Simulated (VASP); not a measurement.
## Hg: equation of state with PBE

Crystal: Hg.

```xyz
1
Lattice="-1.8767 1.8767 1.9168 1.8767 -1.8767 1.9168 1.8767 1.8767 -1.9168" Properties=species:S:1:pos:R:3 pbc="T T T"
Hg    0.0000    0.0000    1.9168
```

```
Program                : VASP 6.6.1
Task                   : equation of state
Functional             : PBE
Potentials or basis    : VASP PAW PBE potentials, release 64 (Hg)
Cutoff                 : 520 eV
k mesh                 : 10 × 10 × 10
Occupations            : fermi-dirac, width 0.05 eV
Spin                   : no spin polarisation
Further INCAR settings : ALGO = Normal; EDIFF = 1e-07; NBANDS = 12
```

| Property | Result |
| --- | --- |
| Equilibrium volume | 29.96 Å³/atom (rough: see the caveat) |
| Bulk modulus at fixed shape and positions | 12.5 GPa (rough) |

Energy against volume, from the lowest point:
| volume (Å³/atom) | energy (meV/atom) |
| --- | --- |
| 25.385 | 34.40 |
| 25.925 | 25.03 |
| 26.465 | 17.44 |
| 27.006 | 11.25 |
| 27.546 | 6.30 |
| 28.086 | 2.58 |
| 28.626 | 0.00 |

All runs of the series together: 2 min on 1 thread of Intel(R) Xeon(R) Platinum 8488C (Sapphire Rapids) (shared host).

Caveat: the fit is doubtful: noisy points or a state that changes with volume; the minimum lies near or beyond the end of the volumes run; the cell was scaled at fixed shape and fractional positions, which overstates the stiffness of a crystal with free parameters, most of all of layers and chains. The run has no spin-orbit coupling, so splittings on Hg are missing.
